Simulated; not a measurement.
BAs, DFT, LDA, PAW with the program's default frozen-core files, scalar-relativistic, run on 1 thread of Arm Neoverse V2 on a shared host.

The geometry is COD entry 9008833, unchecked; take it as a test cell. The listed cell was then made from it by scaling, straining or moving an atom.

Command: `dft run input.yaml --threads 1 --pin off --max-ram 3072MiB --backend cpu --events-out ev --progress --plain --runs-dir out`

```yaml
crystal:
  lattice:
    - [-0.071655, 2.3526725, 2.3526725]
    - [2.3526725, -0.071655, 2.3526725]
    - [2.3526725, 2.3526725, -0.071655]
  atoms:
    - { symbol: B, position: [0.0, 0.0, 0.0] }
    - { symbol: As, position: [0.75, 0.75, 0.75] }
kpoints:
  mp_grid: { grid: [15, 15, 15] }
scf:
  occupations: { method: fermi_dirac, width: 0.03 }
hamiltonian:
  xc: lda
  pseudopotentials: { kind: paw }
output:
  forces: true
  stress: true
  eigenvalues: true
  efg: { contact_densities: true }
```

(1) How large is the problem that the program sets up?

(2) About how long does it take, and how much memory does it use?

(3) And the same cell and mesh by crystal-made all-electron datasets, asked for forces, stress, eigenvalues, efg, on the same hardware?

Results:

(1) 344 irreducible k-points, 531 plane waves at Γ, 13 bands.

(2) 9.5 s of wall time for 6 SCF iterations, with a peak of 0.44 GiB. Times on shared machines scatter by tens of per cent.

(3) 20 s, peak memory 0.58 GiB.
